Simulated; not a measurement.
## AgI, space group Fm-3m: cell relaxations under several functionals, step by step

Program: an electronic-structure code, Python API.

Typed at the interpreter:
```pycon
>>> import dft as az
>>> import numpy as np
>>> def edges_and_angles(cell):
...     cell = np.asarray(cell)
...     a, b, c = np.linalg.norm(cell, axis=1)
...     cosines = cell[1] @ cell[2] / (b * c), cell[0] @ cell[2] / (a * c), cell[0] @ cell[1] / (a * b)
...     return (a, b, c, *np.degrees(np.arccos(cosines)))
...
>>> lattice = az.Lattice.of(
...     [0.0, 2.9285, 2.9285],
...     [2.9285, 0.0, 2.9285],
...     [2.9285, 2.9285, 0.0],
... )
>>> sites = [
...     ("Ag", [0.5, 0.5, 0.5]),
...     ("I", [0.0, 0.0, 0.0]),
... ]
>>> system = az.Crystal(lattice=lattice)
>>> for symbol, position in sites:
...     system = system.atom(symbol, position)
...
>>> system.resolved().sites[-1]
Site(symbol='I', position=(0.0, 0.0, 0.0), moment=None, axis=None, held=None, saved=None)
>>> base = system.calculation()
>>> base = base.occupations("fixed")
>>> base = base.kpoints(6, 6, 6)
>>> base = base.relax(cell=True)
>>> levels = [("pbesol", "d3bj"), ("pbesol", "none"), ("lda", "none")]
>>> print("level            a       b       c    alpha   beta  gamma  V/atom  steps")
level            a       b       c    alpha   beta  gamma  V/atom  steps
>>> for name, dispersion in levels:
...     seen = []
...     run = base.functional(name, dispersion=dispersion).session().plan()
...     result = run.execute(on_event=lambda e: seen.append(e) if e["event"] == "relax_step" else None)
...     cell = result.lattice.cell_ang
...     label = name if dispersion == "none" else f"{name}+{dispersion}"
...     print("{:13s} {:7.4f} {:7.4f} {:7.4f} {:6.2f} {:6.2f} {:6.2f}".format(label, *edges_and_angles(cell)), f"{abs(np.linalg.det(cell)) / len(result.lattice.sites):7.3f} {len(seen):5d}")
...
DeckWarning: basis.ecutwfc = 420 eV, auto-derived from the records' recommended cutoffs: set by Ag (normal level)
pbesol+d3bj    4.1663  4.1663  4.1663  60.00  60.00  60.00  25.569     4
pbesol         4.2346  4.2346  4.2346  60.00  60.00  60.00  26.847     5
lda            4.1744  4.1744  4.1744  60.00  60.00  60.00  25.718     4
```

From smallest to largest: PBEsol+D3BJ (25.57 Å³ an atom, +1.8 % against the start), LDA (25.72 Å³ an atom, +2.4 % against the start) and PBEsol (26.85 Å³ an atom, +6.9 % against the start). The spread is 5.0 % in volume.

Forces vanish by symmetry, so the ions can't move, and the end may be a saddle. Edges and angles are those of the cell as typed, here a primitive one, not of the conventional cell. This is a high-temperature or high-pressure form, not the ambient phase. The structure is a deposited one; some such entries were measured under pressure or heat, so a shift against it needn't be the functional's error alone. Warnings are shown shortened and without file and line. Finished in 12 s on 1 thread of Intel(R) Xeon(R) Platinum 8259CL CPU @ 2.50GHz (Skylake/Cascade Lake), on a shared host, peak memory 0.44 GiB.
